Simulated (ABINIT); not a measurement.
Input of an ABINIT 10.8.3 (patched build) run:

File run.abi:

```
# Datasets: one volume each
ndtset 7
getwfk -1
scalecart1 3*0.9795861087
scalecart2 3*0.9864848297
scalecart3 3*0.9932883884
scalecart4 3*1.0000000000
scalecart5 3*1.0066227096
scalecart6 3*1.0131594038
scalecart7 3*1.0196128224

# Pseudopotentials
pp_dirpath "./"
pseudos "Sn.GGA_PBE-JTH.xml, Se.GGA_PBE-JTH.xml"

# Structure
acell 3*1.0 Angstrom
rprim
     3.8110000000     0.0000000000     0.0000000000
    -1.9055000000     3.3004228138     0.0000000000
     0.0000000000     0.0000000000     6.1360000000
ntypat 2
znucl 50 34
natom 3
typat 1 2 2
xred
     0.0000000000     0.0000000000     0.0000000000
     0.6666666667     0.3333333333     0.7510000000
     0.3333333333     0.6666666667     0.2490000000

# Plane-wave basis
ecut 598.650497 eV
pawecutdg 44.0

# k points
kptopt 1
ngkpt 8 8 5
nshiftk 1
shiftk 0.0 0.0 0.0

# Exchange and correlation
ixc 11

# Bands and occupations
nband 17
occopt 3
tsmear 0.00183747

# SCF cycle
nstep 100
tolvrs 1.0e-9

# Output
iomode 3
prtwf 1
prtden 0
prteig 0
prtebands 0
enunit 1
```

Potentials or basis: JTH PAW PBE v2.0.

Command:

```console
$ abinit run.abi > log 2>&1
```

Problem. What does it give for the equilibrium volume?

Solution. 27.86 Å³/atom (rough: see the caveat).

Problem. Predict the bulk modulus at fixed shape and positions.

Solution. 58 GPa (rough).

Energy against volume, from the lowest point:
| volume (Å³/atom) | energy (meV/atom) |
| --- | --- |
| 24.182 | 111.70 |
| 24.697 | 78.70 |
| 25.212 | 52.33 |
| 25.726 | 31.79 |
| 26.241 | 16.59 |
| 26.755 | 6.15 |
| 27.270 | 0.00 |

Caveat: pressures at fixed basis lie under the slope of the energies; the minimum lies near or beyond the end of the volumes run; the cell was scaled at fixed shape and fractional positions, which overstates the stiffness of a crystal with free parameters, most of all of layers and chains; this functional lacks dispersion, which binds the layers, so the pressure and a relaxed spacing across them are unreliable.

Timing: the PBE equation of state behind this (3 atoms in its input) needed 5.5 min on one thread of Arm Neoverse V2. The host was shared with other jobs.
